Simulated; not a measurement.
Input and command of a plane-wave DFT calculation:

```yaml
crystal:
  lattice:
    - [1.8198033915, 3.1524975807, -5.9891559651]
    - [1.8626662316, 3.1527742935, 6.0026031323]
    - [3.6828276319, -6.3054785708, 0.0131497676]
  atoms:
    - { symbol: Zr, position: [-0.0013353288, -0.0092225377, 0.4979717196] }
    - { symbol: Zr, position: [0.0179187628, 0.0265921326, 0.0008335275] }
    - { symbol: Zr, position: [0.4661080177, 0.4910702873, 0.4889155883] }
    - { symbol: Zr, position: [0.4975719675, 0.5016325703, 0.008320785] }
    - { symbol: S, position: [0.0451601212, 0.2899521675, 0.3319542552] }
    - { symbol: S, position: [0.0497496394, 0.297159111, 0.8315343116] }
    - { symbol: S, position: [0.5395201827, 0.7908199466, 0.3448264405] }
    - { symbol: S, position: [0.5638120846, 0.8084139233, 0.8435908333] }
    - { symbol: S, position: [0.9580436355, 0.7025594913, 0.653342438] }
    - { symbol: S, position: [0.9552300395, 0.7072595349, 0.1571827786] }
    - { symbol: S, position: [0.4648924596, 0.2141863256, 0.6786162975] }
    - { symbol: S, position: [0.4433284182, 0.1795770471, 0.1629110248] }
basis:
  ecutwfc: 420
kpoints:
  mp_grid: { grid: [6, 6, 6] }
hamiltonian:
  xc: pbe
scf:
  occupations: { method: gaussian, width: 0.05 }
output:
  forces: true
  stress: true
  eigenvalues: true
```

```bash
dft run input.yaml --threads 2 --pin off --max-ram 5120MiB --backend cpu --events-out ev --progress --plain --runs-dir out
```

Processor: Arm Neoverse V2, 2 threads, on a host shared with other jobs.

Question: How long does it run, and how much memory does it take?

Answer: About 75 s on 2 threads of Arm Neoverse V2 (shared host), peak memory 1.4 GiB. It solves 60 bands at 112 k points (the mesh reduced by symmetry) with about 5445 plane waves, in 7 SCF iterations.
